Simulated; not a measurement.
**YGe2Rh2: properties at the relaxed cell**

One table from this session's results is given with a row withheld; the runs are named, their logs left out.

Computed with an electronic-structure code (DFT PBE, scalar-relativistic, plane waves, PAW, unless a step's input says otherwise).

### The starting structure

The structure is tetragonal, space group I4/mmm (No. 139). The conventional cell has a = 4.134 Å, b = 4.134 Å, c = 10.386 Å, α = 90.00°, β = 90.00°, γ = 90.00°. Y (site symmetry 4/mmm) is surrounded by 8 Ge at 3.18 Å and 8 Rh at 3.32 Å. Ge (site symmetry 4mm) has 4 Rh at 2.46 Å and 1 Ge at 2.53 Å as nearest neighbours. Rh (site symmetry -4m2) is surrounded by 4 Ge at 2.46 Å.

Structure file:

```cif
data_structure
_symmetry_space_group_name_H-M 'I4/mmm'
_symmetry_Int_Tables_number 139
_cell_length_a 4.1338
_cell_length_b 4.1338
_cell_length_c 10.3860
_cell_angle_alpha 90.000
_cell_angle_beta 90.000
_cell_angle_gamma 90.000
_cell_volume 177.48
loop_
_atom_site_label
_atom_site_type_symbol
_atom_site_symmetry_multiplicity
_atom_site_Wyckoff_symbol
_atom_site_fract_x
_atom_site_fract_y
_atom_site_fract_z
_atom_site_occupancy
Y1 Y 2 a 0.00000 0.00000 0.00000 1
Ge1 Ge 4 e 0.00000 0.00000 0.37828 1
Rh1 Rh 4 d 0.00000 0.50000 0.25000 1
```

It is the result of an earlier relaxation at this level (volume 17.75 Å³/atom; gap on the mesh: none (metal)).

Set-up of the first run:

Contents of input.yaml:

```yaml
crystal:
  lattice:
    - [-2.0460416229, 2.0460416229, 5.1405261883]
    - [2.0460416229, -2.0460416229, 5.1405261883]
    - [2.0460416229, 2.0460416229, -5.1405261883]
  atoms:
    - { symbol: "Y", position: [0.0, 0.0, 0.0] }
    - { symbol: Ge, position: [0.3782808264, 0.3782808264, 0.0] }
    - { symbol: Ge, position: [0.6217191736, 0.6217191736, 0.0] }
    - { symbol: Rh, position: [0.75, 0.25, 0.5] }
    - { symbol: Rh, position: [0.25, 0.75, 0.5] }
basis:
  ecutwfc: 420
kpoints:
  mp_grid: { grid: [12, 12, 12] }
hamiltonian:
  xc: pbe
scf:
  occupations: { method: gaussian, width: 0.1 }
output:
  forces: true
  stress: true
  eigenvalues: true
relax:
  adjacent_minimum: "off"
  f_tol: 0.01
  max_steps: 30
  cell: { stress_tol: 0.1, fix: [volume] }
```

The run is started by

```sh
dft run input.yaml --threads 2 --pin off --max-ram 5120MiB --backend cpu --events-out ev --progress --plain --runs-dir out
```

Among the steps run: Point at V/V0 = 0.97; Volume × 1.03; The cell scaled to 0.94 of its volume; The cell scaled to 1.06 of its volume; Volume × 0.91; Volume × 1.10; Point at V/V0 = 0.88.

One of the session's tables, all rows but one given; the rest of the session is left out.

It belongs to the step «Energy against volume». 

| volume (Å³/atom) | energy above the lowest point (meV/atom) | pressure (GPa) |
| --- | --- | --- |
| 15.618 | 136.4 | 23.25 |
| 16.151 | 71.9 | 15.83 |
| 16.683 | 30.0 | 9.59 |
| 17.216 | 7.0 | 4.37 |
| 17.748 | 0.0 | -0.01 |
| 18.281 | 6.3 | -3.65 |
| 18.813 | ? | ? |
| 19.523 | 60.9 | -9.92 |

Estimate the missing values for volume (Å³/atom) = 18.813.

Worked estimate for «energy above the lowest point (meV/atom)». A straight line through the neighbours (18.281, 6.3) and (19.523, 60.9) gives 6.3 + (60.9 − 6.3) × (18.813 − 18.281) / (19.523 − 18.281) = 29.7; a parabola fitted to 3 rows on both sides gives 22.8.

The run gave: energy above the lowest point (meV/atom): 23.7; pressure (GPa): -6.69. In «energy above the lowest point (meV/atom)» the line misses by +6.0 and the parabola by -0.9.

Wall-clock times with 5 atoms in the input, where recorded: PBE fixed-volume relaxation (7 runs), 93 s to 2.1 min each; PBE cell relaxation, 3.3 min. They ran on 2 threads (processor not recorded). The times give a sense of scale, and aren't a controlled comparison. The program was a development build.
